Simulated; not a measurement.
I need a band structure of SrZrO3, space group I4/mcm. Use the Python package of the program (0.2.0). Use: PBEsol, PAW, the default cutoff (420 eV here), 4×4×4 k-points, fixed occupations.

```xyz
10
Lattice="-2.8848 2.8848 4.1843 2.8848 -2.8848 4.1843 2.8848 2.8848 -4.1843" Properties=species:S:1:pos:R:3 pbc="T T T"
Sr    0.0000    2.8848    2.0921
Sr    2.8848    0.0000    2.0921
Zr    0.0000    0.0000    0.0000
Zr    0.0000    0.0000    4.1843
O     3.9913    1.1064    0.0000
O     1.7784    1.1064    4.1843
O     1.1064    1.7784    0.0000
O    -1.1064    1.7784    4.1843
O     0.0000    0.0000    2.0921
O     0.0000    0.0000    6.2764
```

Script `run_bands.py`:
```python
"""Bands of SrZrO3 along a path through the zone."""

import dft as az
import numpy as np


def main() -> None:
    vectors = np.array([
        [-2.88484, 2.88484, 4.18429],
        [2.88484, -2.88484, 4.18429],
        [2.88484, 2.88484, -4.18429],
    ])
    crystal = (
        az.Lattice.of(vectors)
        .atom("Sr", (0.75, 0.25, 0.5))
        .atom("Sr", (0.25, 0.75, 0.5))
        .atom("Zr", (0.0, 0.0, 0.0))
        .atom("Zr", (0.5, 0.5, 0.0))
        .atom("O", (0.19177, 0.69177, 0.88354))
        .atom("O", (0.69177, 0.80823, 0.5))
        .atom("O", (0.30823, 0.19177, 0.5))
        .atom("O", (0.80823, 0.30823, 0.11646))
        .atom("O", (0.25, 0.25, 0.0))
        .atom("O", (0.75, 0.75, 0.0))
    )

    # vertices of the path, as fractions of the reciprocal vectors
    path = [
        ("G", (0.0, 0.0, 0.0)),
        ("X", (0.0, 0.0, 0.5)),
        ("P", (0.25, 0.25, 0.25)),
        ("N", (0.0, 0.5, 0.0)),
        ("G", (0.0, 0.0, 0.0)),
        ("M", (0.5, 0.5, -0.5)),
        ("S", (0.36883, 0.63117, -0.36883)),
    ]
    job = (
        crystal.calculation()
        .functional("PBEsol")
        .pseudopotentials("paw")
        .kpoints(4)
        .occupations(az.OccupationsMethod.FIXED)
        .band_structure([point for _, point in path], intervals=10)
        .scf(extra_bands=10)
    )
    session = job.session()
    planned = session.plan(threads=1)
    res = planned.execute()
    summary = res.report

    print(f"free energy      {summary['free_energy_ev']:.5f} eV")
    print(f"per atom         {summary['free_energy_ev'] / len(res.lattice.sites):.5f} eV")
    print(f"SCF iterations   {summary['n_iterations']}  (converged: {summary['converged']})")

    bands = res.band_structure()
    fermi = bands.fermi_energy_ev
    print(f"zero of the bands: {fermi:.3f} eV, the Fermi level found on the SCF mesh")
    for spin, channel in enumerate(bands.channels):
        print("channel", spin, "- computed levels within 4 eV of the Fermi level")
        for i, (label, _) in enumerate(path):
            levels = channel.eigenvalues_ev[i * 10] - fermi
            print(f"  {label:3s}", " ".join(f"{e:7.3f}" for e in levels if abs(e) < 4))


if __name__ == "__main__":
    main()
```

```console
$ python run_bands.py
DeckWarning: basis.ecutwfc = 420 eV, auto-derived from the records' recommended cutoffs: set by Sr (normal level)
free energy      -18625.05629 eV
per atom         -1862.50563 eV
SCF iterations   8  (converged: True)
zero of the bands: 8.834 eV, the Fermi level found on the SCF mesh
channel 0 - computed levels within 4 eV of the Fermi level
  G    -3.607  -3.532  -3.136  -3.125  -3.053  -3.053  -1.524  -1.470  -1.470  -0.947  -0.690  -0.690  -0.511  -0.156  -0.083  -0.083  -0.073  -0.073   3.642   3.642   3.983
  X    -3.810  -3.638  -3.565  -3.522  -2.215  -1.949  -1.744  -1.730  -1.704  -1.704  -1.703  -1.443  -1.154  -0.964  -0.550  -0.325  -0.242   0.000   3.887
  P    -3.555  -3.555  -3.247  -3.247  -2.415  -2.415  -1.960  -1.960  -1.582  -1.582  -1.426  -1.426  -1.106  -1.106  -0.447  -0.447  -0.407  -0.407
  N    -2.954  -2.954  -2.520  -2.520  -2.349  -2.349  -2.331  -2.331  -2.226  -2.226  -1.865  -1.865  -0.726  -0.726  -0.493  -0.493  -0.218  -0.218
  G    -3.607  -3.532  -3.136  -3.125  -3.053  -3.053  -1.524  -1.470  -1.470  -0.947  -0.690  -0.690  -0.511  -0.156  -0.083  -0.083  -0.073  -0.073   3.642   3.642   3.983
  M    -3.788  -3.611  -3.520  -3.254  -2.265  -2.265  -1.913  -1.717  -1.717  -1.622  -1.622  -1.199  -1.000  -1.000  -0.670  -0.131  -0.103  -0.103
  S    -3.616  -3.450  -3.144  -2.929  -2.781  -2.353  -2.010  -1.966  -1.911  -1.771  -1.201  -1.113  -1.039  -0.768  -0.728  -0.599  -0.340  -0.073
```
(Warnings from the package without file and line.)

Total energies depend on the potentials; only differences at equal settings carry meaning. Spin is left out of this run. Under fixed occupations the level called the Fermi level is the highest filled one on the SCF mesh; off the mesh a filled band can lie a little above it. The structure comes from a database of computed cells and needn't be a stable or known phase. Levels are Kohn-Sham eigenvalues on this mesh, without spin-orbit coupling. By the engine's processor time: 12 s on 1 thread of Intel(R) Xeon(R) Processor @ 2.30GHz, on a shared host, peak memory 0.65 GiB.
